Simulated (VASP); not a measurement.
Runs of VASP 6.6.1 on W8S15 (a cell with a defect). The cell holds a defect, 23 atoms: a = 6.306 Å, b = 6.306 Å, c = 12.323 Å, α = 90.00°, β = 90.00°, γ = 120.00°. 

```tsv
task	level	potentials or basis	fixed moment (μB)	cell	k mesh	grid for exact exchange (PRECFOCK)	screening parameter	mesh quality	moment (μB)	largest force (eV/Å)
relaxation of the atoms	PBEsol	VASP PAW PBE potentials, release 64 (W_sv, S)	1	atoms relaxed from: atoms moved at random, drawn with an rms of 0.05 Å	3 × 3 × 2	-	-	coarse	1.00	0.03
single point	PBEsol	VASP PAW PBE potentials, release 64 (W_sv, S)	-	as given	3 × 3 × 2	-	-	coarse	0.36	0.10
single point	HSE06	VASP PAW PBE potentials, release 64 (W_sv, S)	1	as given	2 × 2 × 2	Fast	0.2 1/A	coarse	1.00	(a)
single point	PBEsol	VASP PAW PBE potentials, release 64 (W_sv, S)	3	as given	3 × 3 × 2	-	-	coarse	3.00	0.40
single point	LDA	VASP PAW LDA potentials, release 64 (W_sv, S)	1	as given	3 × 3 × 2	-	-	coarse	1.00	(b)
single point	PBEsol	VASP PAW PBE potentials, release 64 (W_sv, S)	1	as given	4 × 4 × 2	-	-	not flagged	1.00	0.09
```

Alike in all rows: spin collinear, ferromagnetic start; cutoff (eV) 350; smearing gaussian 0.03 eV.

**Question.** Fill in the values left out.

**Answer.** (a) 0.43; (b) 0.21.

Caveats: some runs use coarse meshes; the PAW data sets were made with another functional, which shifts forces and pressure a little (some runs); the total moment is fixed, so each spin has its own Fermi level (some runs).

Wall-clock times with 23 atoms in the input: LDA single point, 4.8 min; PBEsol single point (3 runs), 5.6 to 11 min each; HSE06 single point, 32 min; PBEsol relaxation, 34 min. They ran on 4 MPI ranks of Intel Xeon Platinum 8488C (Sapphire Rapids). Launch command: `mpirun -np 4 vasp_std > vasp.out`. Each time covers all that its run computed. The hosts were shared with other jobs, which can slow a run.
